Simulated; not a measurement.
TiRh: a faulty run and its cure

Intended: TiRh, PBE, plane waves and PAW. The input:

```yaml
crystal:
  lattice:
    - [1.6484932488, 0.0, 0.0]
    - [0.0, 1.6484932488, 0.0]
    - [0.0, 0.0, 1.6484932488]
  atoms:
    - { symbol: Ti, position: [0.5, 0.5, 0.5] }
    - { symbol: Rh, position: [0.0, 0.0, 0.0] }
basis:
  ecutwfc: 420
kpoints:
  mp_grid: { grid: [14, 14, 14] }
hamiltonian:
  xc: pbe
scf:
  occupations: { method: gaussian, width: 0.1 }
output:
  forces: true
  stress: true
  eigenvalues: true
```

From the log (HF is the Harris–Foulkes energy, dr2 the density residual in eV):

```text
Pseudopotential: Rh, paw, valence charge 17, recommended cutoff 420 eV (normal)
Crystal: 2 atoms, lattice volume = 4.480 Å³
Basis set: ecut = 420 eV, 81 PW (Γ), exchange–correlation on 24×24×24 points (8 copies of the dense FFT grid, shifted against one another)
Bands: 19, of which v1, the nominal top of the filled ones, is band 15 counted from 1 (14 counted from 0)
Symmetry: 48 space group operations
Space group: Pm-3m (ITA 221), of the structure as read, at distance tolerance 1.6e-5 Å
k-points: 120 of 2744
Initial density: superposition of atomic densities, corrected by the library's trained network
SCF iter   1: HF=-8721.130617 eV  Δρ=2.48e0  dr2=1.28e2
SCF iter   2: HF=-8660.197666 eV  Δρ=9.31e-1  dr2=1.25e1
SCF iter   3: HF=-8656.449976 eV  Δρ=4.10e-1  dr2=1.29e0
SCF iter   4: HF=-8655.930660 eV  Δρ=1.05e-1  dr2=7.88e-2
SCF iter   5: HF=-8655.905391 eV  Δρ=2.59e-2  dr2=1.21e-2
SCF iter   6: HF=-8655.900145 eV  Δρ=2.84e-3  dr2=8.38e-5
SCF iter   7: HF=-8655.900079 eV  Δρ=3.54e-4  dr2=1.94e-6
SCF iter   8: F=-8655.900078 eV  HF=-8655.900078 eV  Δρ=2.96e-5  dr2=1.70e-8
SCF 1 converged in 8 iterations: F = -8655.900078 eV  dr2 = 1.70e-8
SCF converged after 8 iterations
Free energy (F): -8655.900078 eV
E sigma→0 (E₀):  -8655.897910 eV
Entropy (-TS):   -0.004336 eV (-2.168 meV/atom)
Fermi energy:    121.920392 eV
--- Forces (eV/Å), atoms counted from 1 ---
  atom   1  Ti     0.00000000    -0.00000000     0.00000000
  atom   2  Rh    -0.00000000     0.00000000    -0.00000000
--- Stress (GPa, compression-positive) ---
    16081.145556       0.000000      -0.000000
        0.000000   16081.145556       0.000000
        0.000000       0.000000   16081.145556
  P = ⅓ Tr σ = 16081.1456 GPa (160811.456 kbar)
```

Problem. Which fault does the input hold?
A. A cutoff far under the potentials' need
B. Spin-orbit coupling without non-collinear spin
C. A charge on a gapped cell under fixed occupations
D. Lattice vectors converted from bohr twice
E. A relaxation cut at too few steps

Solution. D. Every length is 0.529 of its true value, so the cell is crushed to 15 % of its volume. The cure is the vectors in angstrom.

The change to the input:

```diff
 crystal:
   lattice:
-    - [1.6484932488, 0.0, 0.0]
-    - [0.0, 1.6484932488, 0.0]
-    - [0.0, 0.0, 1.6484932488]
+    - [3.115202, 0.0, 0.0]
+    - [0.0, 3.115202, 0.0]
+    - [0.0, 0.0, 3.115202]
```

The mended run converges, with a pressure of -1.00 GPa, no gap. The faulty run's energy lay 124 eV per atom higher.

Of two timed runs behind this (PBE single point; inputs of 2 atoms), the shorter needed 1.1 s of wall time and the longer 2.3 s, on 2 threads (processor not recorded). The program was a development build.
